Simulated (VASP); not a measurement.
# FeSi2 (Linzhiite) (P4/mmm) in VASP: relaxation of cell and atoms with PBE

Aim: the relaxation of cell and atoms of FeSi2 (Linzhiite) with PBE.

Everything below comes from runs of VASP 6.6.1. Logs are shortened: lines on timing, memory, paths and dates and some standing lists are left out, and cuts for length are marked.

## (1) Starting point

The structure is tetragonal, space group P4/mmm (No. 123). Conventional cell: a = 2.707 Å, b = 2.707 Å, c = 5.125 Å, α = 90.00°, β = 90.00°, γ = 90.00°. Fe (site symmetry 4/mmm) has 8 Si at 2.37 Å and 4 Fe at 2.71 Å as nearest neighbours. Around Si (site symmetry 4mm) lie 1 Si at 2.34 Å and 4 Fe at 2.37 Å.

## (2) Relaxation of cell and atoms, PBE

INCAR

```
  PREC = Accurate
  ENCUT = 300
  EDIFF = 1E-7
  ISMEAR = 1
  SIGMA = 0.1
  LREAL = False
  LASPH = True
  NELM = 80
  ALGO = Normal
  ISIF = 3
  LWAVE = False
  LCHARG = False
  GGA = PE
  IBRION = 2
  NSW = 90
  EDIFFG = -0.005
```

KPOINTS

```
Automatic mesh
0
Gamma
  7 7 4
```

POSCAR

```
FeSi2                                   
1.0
    2.7074099336      0.0000000000     -0.0000000000
    0.0000000000      2.7074099336      0.0000000000
   -0.0000000000      0.0000000000      5.1251057324
  Fe              Si            
     1     2
Direct
     0.0000000000000000    0.0000000000000000    0.0000000000000000
     0.5000000000000000    0.5000000000000000    0.2721628846545373
     0.5000000000000000    0.5000000000000000    0.7278371153454626
```

Potentials or basis: VASP PAW PBE potentials, release 64 (Fe, Si).

The run is started by

```bash
> cat potpaw_PBE.64/Fe/POTCAR potpaw_PBE.64/Si/POTCAR > POTCAR
> mpirun -np 1 vasp_std > vasp.out
```

OUTCAR:

```text
PREC = Accurate
   ENCUT = 300
   EDIFF = 1E-7
   ISMEAR = 1
   LREAL = False
   LASPH = True
   NELM = 80
   ISIF = 3
   GGA = PE
   IBRION = 2
   NSW = 90
   EDIFFG = -0.005

 ion  position               nearest neighbor table
   1  0.000  0.000  0.000-   2 2.37   3 2.37   2 2.37   3 2.37   2 2.37   3 2.37   2 2.37   3 2.37

   2  0.500  0.500  0.272-   3 2.34   1 2.37   1 2.37   1 2.37   1 2.37   3 2.79
   3  0.500  0.500  0.728-   2 2.34   1 2.37   1 2.37   1 2.37   1 2.37   2 2.79

  LATTYP: Found a simple tetragonal cell.
 ALAT       =     2.7074099336
 C/A-ratio  =     1.8929921431

  Lattice vectors:

 A1 = (   2.7074099336,   0.0000000000,   0.0000000000)
 A2 = (   0.0000000000,   2.7074099336,   0.0000000000)
 A3 = (   0.0000000000,   0.0000000000,   5.1251057324)

Analysis of symmetry for initial positions (statically):
=====================================================================
 Subroutine PRICEL returns:
 Original cell was already a primitive cell.

 Routine SETGRP: Setting up the symmetry group for a
 simple tetragonal supercell.

 Subroutine GETGRP returns: Found 16 space group operations
 (whereof 16 operations were pure point group operations)
 out of a pool of 16 trial point group operations.

The static configuration has the point symmetry D_4h.

Analysis of symmetry for dynamics (positions and initial velocities):
=====================================================================
 Subroutine PRICEL returns:
 Original cell was already a primitive cell.

 Routine SETGRP: Setting up the symmetry group for a
 simple tetragonal supercell.

 Subroutine GETGRP returns: Found 16 space group operations
 (whereof 16 operations were pure point group operations)
 out of a pool of 16 trial point group operations.

The dynamic configuration has the point symmetry D_4h.

 Subroutine INISYM returns: Found 16 space group operations
 (whereof 16 operations are pure point group operations),
 and found     1 'primitive' translations

----------------------------------------------------------------------------------------

                                     Primitive cell

  volume of cell :      37.5674

  direct lattice vectors                    reciprocal lattice vectors
     2.707409934  0.000000000  0.000000000     0.369356701  0.000000000  0.000000000
     0.000000000  2.707409934  0.000000000     0.000000000  0.369356701  0.000000000
     0.000000000  0.000000000  5.125105732     0.000000000  0.000000000  0.195117926

  length of vectors
     2.707409934  2.707409934  5.125105732     0.369356701  0.369356701  0.195117926

  position of ions in fractional coordinates (direct lattice)
     0.000000000  0.000000000  0.000000000
     0.500000000  0.500000000  0.272162885
     0.500000000  0.500000000  0.727837115

  ion indices of the primitive-cell ions
   primitive index   ion index
                 1           1
                 2           2
                 3           3

----------------------------------------------------------------------------------------

 KPOINTS: Automatic mesh

Automatic generation of k-mesh.
 Grid dimensions read from file:
 generate k-points for:    7    7    4

 Generating k-lattice:

  Cartesian coordinates                     Fractional coordinates (reciprocal lattice)
     0.052765243  0.000000000  0.000000000     0.142857143  0.000000000  0.000000000
     0.000000000  0.052765243  0.000000000     0.000000000  0.142857143  0.000000000
     0.000000000  0.000000000  0.048779481     0.000000000  0.000000000  0.250000000

  Length of vectors
     0.052765243  0.052765243  0.048779481

  Shift w.r.t. Gamma in fractional coordinates (k-lattice)
     0.000000000  0.000000000  0.000000000

 Subroutine IBZKPT returns following result:
 ===========================================

 Found     30 irreducible k-points:

 Following reciprocal coordinates:
            Coordinates               Weight
  0.000000  0.000000  0.000000      1.000000
  0.142857  0.000000  0.000000      4.000000
  0.285714  0.000000  0.000000      4.000000
  0.428571  0.000000  0.000000      4.000000
  0.142857  0.142857  0.000000      4.000000
  0.285714  0.142857  0.000000      8.000000
[... 16 lines left out ...]
  0.285714  0.000000  0.500000      4.000000
  0.428571  0.000000  0.500000      4.000000
 [... further k-points ...]
   k-points           NKPTS =     30   k-points in BZ     NKDIM =     30   number of bands    NBANDS=     12
   number of dos      NEDOS =    301   number of ions     NIONS =      3
   total plane-waves  NPLWV =   7680
   dimension x,y,z NGX =    16 NGY =   16 NGZ =   30
   dimension x,y,z NGXF=    32 NGYF=   32 NGZF=   60
   ions per type =               1   2
   NGX,Y,Z   is equivalent  to a cutoff of   9.82,  9.82,  9.73 a.u.
   NGXF,Y,Z  is equivalent  to a cutoff of  19.65, 19.65, 19.46 a.u.
 SYSTEM =  unknown system
   PREC   = accura    normal or accurate (medium, high low for compatibility)
   ISTART =      0    job   : 0-new  1-cont  2-samecut
   ICHARG =      2    charge: 1-file 2-atom 10-const
   ISPIN  =      1    spin polarized calculation?
   LNONCOLLINEAR =      F non collinear calculations
   LSORBIT =      F    spin-orbit coupling
   LASPH  =      T    aspherical Exc in radial PAW
   ENCUT  =  300.0 eV  22.05 Ry    4.70 a.u.   3.82  3.82  7.24*2*pi/ulx,y,z
   NELM   =     80;   NELMIN=  2; NELMDL= -5     # of ELM steps
   EDIFF  = 0.1E-06   stopping-criterion for ELM
   LREAL  =      F    real-space projection
   EDIFFG = -.5E-02   stopping-criterion for IOM
   NSW    =     90    number of steps for IOM
   IBRION =      2    ionic relax: 0-MD 1-quasi-New 2-CG
   NFREE  =      1    steps in history (QN), initial steepest desc. (CG)
   ISIF   =      3    stress and relaxation
   ISYM   =      2    0-nonsym 1-usesym 2-fastsym
   POTIM  = 0.5000    time-step for ionic-motion
   TEBEG  =    0.0;   TEEND  =   0.0 temperature during run
   PSTRESS=    0.0 pullay stress
   NELECT =      16.0000    total number of electrons
   NUPDOWN=      -1.0000    fix difference up-down
   EMIN   =  10.00;   EMAX   =-10.00  energy-range for DOS
   EFERMI =   0.00;   METHOD = LEGACY
   ISMEAR =     1;   SIGMA  =   0.10  broadening in eV -4-tet -1-fermi 0-gaus
   EFERMI_NEDOS =   21; number of points for ismear=-14 and -15
   IALGO  =     38    algorithm
   IMIX   =      4    mixing-type and parameters
     AMIX     =   0.40;   BMIX     =  1.00
     AMIX_MAG =   1.60;   BMIX_MAG =  1.00
  volume/ion in A,a.u.               =      12.52        84.51
  Fermi-wavevector in a.u.,A,eV,Ry     =   1.231718  2.327609 20.641788  1.517129
  Thomas-Fermi vector in A             =   2.366516
   LORBIT       =      0    0 simple, 1 ext, 2 COOP (PROOUT), +10 PAW based schemes
   GGA     = PE    functional components
   LHFCALC =     F    Hartree Fock is set to
   AEXX    =    0.0000 exact exchange contribution
   IVDW    =     0    specifies the selected vdW correction
   LEPSILON=     F    determine dielectric tensor
   LRPA    =     F    only Hartree local field effects (RPA)
 conjugate gradient relaxation of ions
 non-spin polarized calculation
 Methfessel and Paxton  Order N= 1 SIGMA  =   0.10
  energy-cutoff  :      300.00
  volume of cell :       37.57
 maximum number of plane-waves:       456
 NGX is ok and might be reduce to    16
   NGX =  7   NGY =  7   NGZ = 15

--------------------------------------- Ionic step        1  -------------------------------------------

 number of electron      15.9999965 magnetization

 Free energy of the ion-electron system (eV)
  ---------------------------------------------------
  ext. energy  EPLUGINS =         0.00000000
  ---------------------------------------------------
  free energy    TOTEN  =       -20.23195912 eV

  energy without entropy =      -20.23117622  energy(sigma->0) =      -20.23169816

------------------------ aborting loop because EDIFF is reached ----------------------------------------

  FORCE on cell =-STRESS in cart. coord.  units (eV):
  Direction    XX          YY          ZZ          XY          YZ          ZX
  --------------------------------------------------------------------------------------
  -------------------------------------------------------------------------------------
  Total        0.0275370      0.0275370      0.0068122      0.0000000      0.0000000      0.0000000
  in kB        1.1743999      1.1743999      0.2905268      0.0000000      0.0000000      0.0000000
  external PRESSURE =       0.8797755 kB  Pullay stress =       0.0000000 kB
[... 59 lines left out ...]
  energy  without entropy=      -20.2311813648  energy(sigma->0) =      -20.23169837

--------------------------------------- Ionic step        3  -------------------------------------------

 number of electron      15.9999965 magnetization

 Free energy of the ion-electron system (eV)
  ---------------------------------------------------
  ext. energy  EPLUGINS =         0.00000000
  ---------------------------------------------------
  free energy    TOTEN  =       -20.23196515 eV

  energy without entropy =      -20.23118548  energy(sigma->0) =      -20.23170526

 E-fermi :   9.8541     XC(G=0): -11.9100

 val. band max:        9.8264897336   @ k =   0.4286   0.4286   0.0000
 cond. band min:       9.8660810019   @ k =   0.4286   0.4286   0.2500
 fundamental gap:      0.0395912683
 Fermi energy:         9.8540959774

 k-point     1 :       0.0000    0.0000    0.0000
  band No.  band energies     occupation
      1      -4.0310      2.00000
      2       0.7402      2.00000
      3       1.9433      2.00000
      4       6.3737      2.00000
      5       8.2294      2.00000
      6       8.3300      2.00000
      7       8.3300      2.00000
      8       9.1559      2.00000
      9      14.1710      0.00000
     10      14.1710      0.00000
     11      16.4334      0.00000
     12      16.8780      0.00000
[... 331 lines left out ...]
 k-point    24 :       0.4286    0.0000    0.5000
  band No.  band energies     occupation
      1       0.2474      2.00000
      2       0.6401      2.00000
      3       3.6013      2.00000
      4       4.1025      2.00000
      5       6.7570      2.00000
      6       7.3885      2.00000
      7       7.8253      2.00000
      8       8.7033      2.00000
      9      10.3580     -0.00000
     10      12.2559      0.00000
     11      13.5755      0.00000
     12      15.9242      0.00000

 [... further k-points ...]

------------------------ aborting loop because EDIFF is reached ----------------------------------------

  FORCE on cell =-STRESS in cart. coord.  units (eV):
  Direction    XX          YY          ZZ          XY          YZ          ZX
  --------------------------------------------------------------------------------------
  -------------------------------------------------------------------------------------
  Total        0.0044049      0.0044049     -0.0058522      0.0000000      0.0000000     -0.0000000
  in kB        0.1877763      0.1877763     -0.2494751      0.0000000      0.0000000     -0.0000000
  external PRESSURE =       0.0420259 kB  Pullay stress =       0.0000000 kB
[... 18 lines left out ...]
  FREE ENERGIE OF THE ION-ELECTRON SYSTEM (eV)
  ---------------------------------------------------
  free  energy   TOTEN  =       -20.2319651516 eV

  energy  without entropy=      -20.2311854767  energy(sigma->0) =      -20.23170526

 reached required accuracy - stopping structural energy minimisation
```

Wall time 9.9 s (1 thread of Intel Xeon 6975P-C (Granite Rapids), shared host); peak memory 0.12 GiB.

These settings aren't checked as converged: the numbers below hold their error.

Results:

| Quantity | Value |
| --- | --- |
| Free energy | -20.2320 eV |
| Relaxed volume | 12.53 Å³/atom |
| Relaxed cell | a = 2.708 Å, b = 2.708 Å, c = 5.125 Å, α = 90.00°, β = 90.00°, γ = 90.00° |
| Space group after relaxing (to 0.05 Å) | P4/mmm (No. 123) |
| Energy gained by relaxing | 0.0 meV/atom |
| Ionic steps | 3 |
| Band gap on the k mesh | none (metal or under the smearing width) |

Caveat: the cutoff is under 1.25 times the usual one of these potentials, so pressure, stress and relaxed cells hold a basis-set (Pulay) error.
